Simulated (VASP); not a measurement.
The system is InAs.

```xyz
4
Lattice="4.3114 0.0000 0.0000 -2.1557 3.7338 0.0000 0.0000 0.0000 7.0888" Properties=species:S:1:pos:R:3 pbc="T T T"
In    0.0000    2.4892    0.0042
In    2.1557    1.2446    3.5486
As    0.0000    2.4892    2.6577
As    2.1557    1.2446    6.2021
```

Measurements of this composition are mostly on another form, of space group No. 216.

- Program: VASP 6.6.1
- Task: relaxation of cell and atoms
- Functional: PBE
- Potentials or basis: VASP PAW PBE potentials, release 64 (In_d_GW, As_GW)
- Cutoff: 630 eV
- k mesh: 7 × 7 × 4
- Occupations: fermi-dirac, width 0.05 eV
- Spin: no spin polarisation

At the start: pressure 1.9 GPa; volume 28.53 Å³/atom.

Question: Where does the relaxation end?

Answer: Over 3 steps the energy falls by 6.2 meV/atom and the volume is 29.58 Å³/atom (+3.7 %); space group P6_3mc (No. 186, to 0.05 Å).

Step by step:
| step | energy change (eV) | largest force (eV/Å) | pressure (GPa) | volume (Å³) |
| --- | --- | --- | --- | --- |
| 1 | 0.0000 | 0.0087 | 1.94 | 114.11 |
| 2 | -0.0216 | 0.0123 | -0.63 | 119.91 |
| 3 | -0.0247 | 0.0077 | 0.00 | 118.33 |

Final structure:
```
In As
1.0
     4.36456    0.00000    0.00000
    -2.18228    3.77982    0.00000
     0.00000    0.00000    7.17291
In As
2 2
Direct
  0.33333 0.66667 0.00063
  0.66667 0.33333 0.50063
  0.33333 0.66667 0.37487
  0.66667 0.33333 0.87487
```

Cost: the PBE cell relaxation behind this (4 atoms in its input) took 2.1 min (wall time) on one MPI rank of Intel Xeon 6975P-C (Granite Rapids). Command: `mpirun -np 1 vasp_std > vasp.out`. The host was shared with other jobs.
